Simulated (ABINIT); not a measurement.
TaC:

```xyz
2
Lattice="0.0000 2.2230 2.2230 2.2230 0.0000 2.2230 2.2230 2.2230 0.0000" Properties=species:S:1:pos:R:3 pbc="T T T"
Ta    0.0000    0.0000    0.0000
C     2.2230    2.2230    2.2230
```

Base run:

| Property | Result |
| --- | --- |
| Program | ABINIT 10.8.3 (patched build) |
| Functional | BP86 |
| Potentials or basis | JTH PAW PBE v2.0 |
| Cutoff | 544 eV |
| k mesh | 10 × 10 × 10 |
| Occupations | fermi-dirac, width 0.05 eV |
| Spin | no spin polarisation |

Its results: band gap on the k mesh none (metal or under the smearing width); pressure 7.9 GPa.

Task: After a change of settings the same cell gave: band gap on the k mesh none (metal or under the smearing width); pressure -3.2 GPa. Which change was it?
A. functional from BP86 to PBEsol; potentials or basis from JTH PAW PBE v2.0 to PseudoDojo NC SR PBEsol v0.4.1 standard; cutoff from 544 eV to 1116 eV
B. functional from BP86 to WC; spin from no spin polarisation to spin-orbit coupling, no magnetisation
C. functional from BP86 to AM05
D. functional from BP86 to rPW86PBE

Result: C.

Caveats: the PAW data sets were made with another functional, which shifts forces and pressure a little; spin-orbit coupling is left out, which moves the levels of the heavy elements.

Runs at the PBE level aren't shown here.

Run times: 11 timed runs behind this (inputs of 2 atoms) took 39 s to 3.7 min of wall time each (median 94 s), on one thread of Arm Neoverse V1. Of these: BP86 band structure, 39 s; rPW86PBE band structure, 40 s; AM05 band structure, 46 s; PBEsol band structure, 94 s; WC band structure with spin-orbit coupling, 3.7 min. This isn't a like-for-like benchmark. The hosts were shared, so the times are rough.
